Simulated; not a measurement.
**SnPt: band structure with PBEsol**

The system is SnPt.

```xyz
4
Lattice="4.1014 0.0000 0.0000 -2.0507 3.5519 0.0000 0.0000 0.0000 5.4405" Properties=species:S:1:pos:R:3 pbc="T T T"
Pt    0.0000    0.0000    2.7203
Pt    0.0000    0.0000    0.0000
Sn    2.0507    1.1840    4.0804
Sn    0.0000    2.3679    1.3601
```

* Program: an electronic-structure code
* Task: band structure
* Functional: PBEsol
* Potentials or basis: all-electron PAW datasets made for the crystal
* Cutoff: 280 eV (chosen from the basis error)
* k mesh: 8 × 8 × 5
* Occupations: fermi-dirac, width 0.05 eV
* Spin: no spin polarisation

```json
{"Pressure": "1.6 GPa", "Band gap along the path": "none (metal or under the smearing width)"}
```

Stress tensor (GPa, compression positive):
```
1.85 0.00 0.00
0.00 1.85 0.00
0.00 0.00 0.96
```

Levels at the corners of the path, in eV from the Fermi level:
| point | band 21 | band 22 | band 23 | band 24 | band 25 | band 26 | band 27 | band 28 |
| --- | --- | --- | --- | --- | --- | --- | --- | --- |
| Γ | -1.98 | -1.98 | 1.21 | 1.75 | 1.75 | 3.74 | 4.78 | 5.31 |
| M | -2.14 | -2.06 | -1.95 | -1.89 | -1.53 | 1.06 | 2.65 | 5.15 |
| K | -2.43 | -2.05 | -2.05 | -1.02 | 0.54 | 0.54 | 2.39 | 2.39 |
| Γ | -1.98 | -1.98 | 1.21 | 1.75 | 1.75 | 3.74 | 4.78 | 5.31 |
| A | -3.45 | -3.45 | 0.98 | 0.98 | 4.08 | 4.08 | 4.08 | 4.08 |
| L | -3.03 | -3.03 | -2.65 | -2.65 | 1.63 | 1.63 | 3.44 | 3.44 |
| H | -3.31 | -3.31 | -1.48 | -1.48 | -1.12 | -1.12 | 6.32 | 6.32 |
| A | -3.45 | -3.45 | 0.98 | 0.98 | 4.08 | 4.08 | 4.08 | 4.08 |

Run time: 20 s on 2 threads of Arm Neoverse V2, on a shared host, peak memory 0.86 GiB.

Caveat: spin-orbit coupling is left out, which moves the levels of the heavy elements.
